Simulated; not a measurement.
Input and command of a plane-wave DFT calculation:

```yaml
crystal:
  lattice:
    - [-6.3365469572, 0.0, -4.4631407452]
    - [6.3365469572, 0.0, -4.4631407452]
    - [0.0, -6.3365469572, 4.4631407452]
  atoms:
    - { symbol: Si, position: [1.0, 0.75, 0.25] }
    - { symbol: Al, position: [0.2513149095, 0.0013149095, 0.7488351867] }
    - { symbol: Al, position: [0.2475202772, 0.4986850905, 0.25] }
    - { symbol: Al, position: [0.7486850905, -0.0024797228, 0.25] }
    - { symbol: Al, position: [1.0, 0.25, 0.75] }
    - { symbol: Al, position: [0.5, 0.75, 0.75] }
    - { symbol: Al, position: [0.5, 0.25, 0.25] }
    - { symbol: Al, position: [0.7524797228, 0.5024797228, 0.7511648133] }
    - { symbol: Ga, position: [0.7477338732, 0.7496912124, 0.4982169968] }
    - { symbol: Ga, position: [0.0003087876, -0.0014742156, -0.0019573392] }
    - { symbol: Ga, position: [-0.0003087876, 0.4977338732, 0.4982169968] }
    - { symbol: Ga, position: [0.5004831236, 0.0022661268, 0.5019573392] }
    - { symbol: Ga, position: [0.7514742156, 0.2495168764, 0.0017830032] }
    - { symbol: Ga, position: [0.2485257844, 0.7503087876, -0.0019573392] }
    - { symbol: Ga, position: [0.2522661268, 0.2504831236, 0.5019573392] }
    - { symbol: Ga, position: [0.4995168764, 0.5014742156, 0.0017830032] }
    - { symbol: "N", position: [0.0054200455, 0.7554200455, 0.4852952061] }
    - { symbol: "N", position: [0.2550173537, 0.0050173537, -0.0023620435] }
    - { symbol: "N", position: [0.2549996473, 0.5043472231, 0.4992728769] }
    - { symbol: "N", position: [0.7543472231, 0.0049996473, 0.4992728769] }
    - { symbol: "N", position: [0.0057267704, 0.2550743462, 0.0007271231] }
    - { symbol: "N", position: [0.5050743462, 0.7557267704, 0.0007271231] }
    - { symbol: "N", position: [0.5073793972, 0.2573793972, 0.5023620435] }
    - { symbol: "N", position: [0.7701248394, 0.5201248394, 0.0147047939] }
    - { symbol: "N", position: [0.9945799545, 0.9798751606, 0.25] }
    - { symbol: "N", position: [0.2456527769, 0.2449256538, 0.7506524242] }
    - { symbol: "N", position: [0.2298751606, 0.7445799545, 0.25] }
    - { symbol: "N", position: [0.7449826463, 0.2426206028, 0.25] }
    - { symbol: "N", position: [0.9942732296, 0.4950003527, 0.7493475758] }
    - { symbol: "N", position: [0.4949256538, 0.9956527769, 0.7506524242] }
    - { symbol: "N", position: [0.4926206028, 0.4949826463, 0.25] }
    - { symbol: "N", position: [0.7450003527, 0.7442732296, 0.7493475758] }
  host:
    lattice:
      - [3.1682734786, 0.0, 0.0]
      - [0.0, 3.1682734786, 0.0]
      - [0.0, 0.0, 4.4631407452]
    atoms:
      - { symbol: Al, position: [0.5, 0.5, 0.5] }
      - { symbol: Ga, position: [0.0, 0.0, 0.0] }
      - { symbol: "N", position: [0.5, 0.0, 0.7382749166] }
      - { symbol: "N", position: [0.0, 0.5, 0.2617250834] }
total_charge: -1
basis:
  ecutwfc: 420
  xc_grid: 2
kpoints:
  mp_grid: { grid: [4, 4, 4], shift: [0.5, 0.5, 0.5] }
hamiltonian:
  xc: pbe
scf:
  occupations: { method: gaussian, width: 0.01 }
output:
  forces: true
  stress: false
  eigenvalues: true
  charged_corrections:
    defect_position: [1.0, 0.75, 0.25]
    epsilon: [[9.6244, 0.0, 0.0], [0.0, 9.6244, 0.0], [0.0, 0.0, 9.6691]]
  write_density: true
  write_potential: true
  elf: true
  volumetric_format: npy
relax:
  adjacent_minimum: "off"
  f_tol: 0.025
  max_steps: 45
```

```bash
dft run input.yaml --threads 4 --pin off --max-ram 10240MiB --backend cpu --events-out ev --progress --plain --runs-dir out
```

Processor: Arm Neoverse V2, 4 threads, on a host shared with other jobs.

**Question.** Estimate time, memory and problem size.

**Answer.** About 67 s on 4 threads of Arm Neoverse V2 (shared host), peak memory 1.4 GiB. It solves 137 bands at 11 k points (the mesh reduced by symmetry) with about 6979 plane waves, in 18 SCF iterations over 3 ionic steps.
